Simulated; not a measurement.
CdTe films: biaxial stress and wafer bow

Plane-wave DFT, PBEsol, scalar-relativistic PAW potentials, cutoff 420 eV, no spin-orbit coupling; no spin polarisation. CdTe in space group P6_3mc, the wurtzite form, not the usual zinc blende, strained equally along a and b of the conventional cell, with c and the atoms relaxed within the symmetry (a film with c along the normal). Stress is the in-plane mean, tension positive.

```csv
strain (%),stress (GPa),E − E(0) (meV/atom)
-6.0,-4.79,59.1
-4.0,-3.11,25.8
-2.0,-1.51,6.3
+0.0,0.02,0.0
+2.0,?,6.1
+4.0,2.61,23.4
+6.0,3.66,50.6
```

Q: Fit the stress, get the biaxial modulus and predict the missing row.

A: A parabola through the given rows is σ = 0.00 + 0.708 ε -0.0156 ε² GPa (ε in %), so M = dσ/dε = 71 GPa at zero. It predicts 1.35 GPa at +2.0 %; the run gave 1.39 GPa. The miss is 0.04 GPa, so the fit holds. The negative square term means that the film is stiffer in compression than in tension. The energies check it: E/V = Mε² at small strain, and a cubic fit with V = 34.21 Å³/atom gives M = 71 GPa, in agreement.

Q: How much does a 50 nm film at +0.2 % strain bow a 300 mm Si(001) wafer 775 μm thick?

A: The fit, without its small constant, gives σ = 0.14 GPa. Stoney's formula, κ = 6σt_f/(M_s t_s²) with M_s = 180.5 GPa for Si(001) (literature), gives |κ| = 0.39×10⁻³ m⁻¹ and a bow κr²/2 = 4.4 μm at r = 150 mm, with the film side concave (tension pulls the edges up). This assumes a single-crystal or fully textured, unrelaxed film at 0 K.

Cost: about 6 core-minutes for the runs cited, on Arm Neoverse V1 (shared hosts).